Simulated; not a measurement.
Li3Sb (Fm-3m) from a database of computed structures, relaxed with r2SCAN: the symmetry is Fm-3m (No. 225, cubic); conventional cell a = 6.542 Å, 17.50 Å³ an atom. Li is surrounded by 8 Li at 2.83 Å and 6 Sb at 3.27 Å; Li is surrounded by 4 Li at 2.83 Å and 4 Sb at 2.83 Å; Sb is surrounded by 14 Li at 2.83–3.27 Å. One-shot G0W0@r2SCAN on a 6×6×6 mesh (contour deformation, no spin-orbit coupling), from an r2SCAN gap of 1.106 eV over the mesh points (the G0W0 gap is indirect on the mesh); the number N of bands summed and the screening cutoff rise together. (Simulation; spin polarisation is off.)

```tsv
N	cutoff (eV)	1000/N	G0W0 gap (eV)
220	120	4.545	1.512
530	220	1.887	1.593
```

Task: Lay a straight line in 1000/N through these rows.

Result: The slope is -0.0305 eV per unit of 1000/N and the intercept 1.651 eV.

Task: Predict the gap at N = 965 (300 eV).

Result: 1.651 + (-0.0305) × 1.036 = 1.619 eV; the run gives 1.611 eV, -0.008 eV from the line.

Task: With that run's result added, what limit do the last two rows suggest?

Result: Their slope is (1.611 − 1.593)/(1.036 − 1.887) = -0.0212, which meets 1/N = 0 at 1.63 eV, against 1.651 eV from the first line. The slope flattens, so the first line overshoots; the k mesh isn't extrapolated.

No spin-orbit coupling is included; it can move band edges with weight on the heavy atoms by tenths of an eV.

Cost: 3 timed runs behind this (inputs of 4 atoms) needed 49 to 64 s of wall time each, on one NVIDIA H100 GPU, with 2 threads of AMD EPYC 7R13 (Zen 3). The hosts were shared, and the program was a development build.
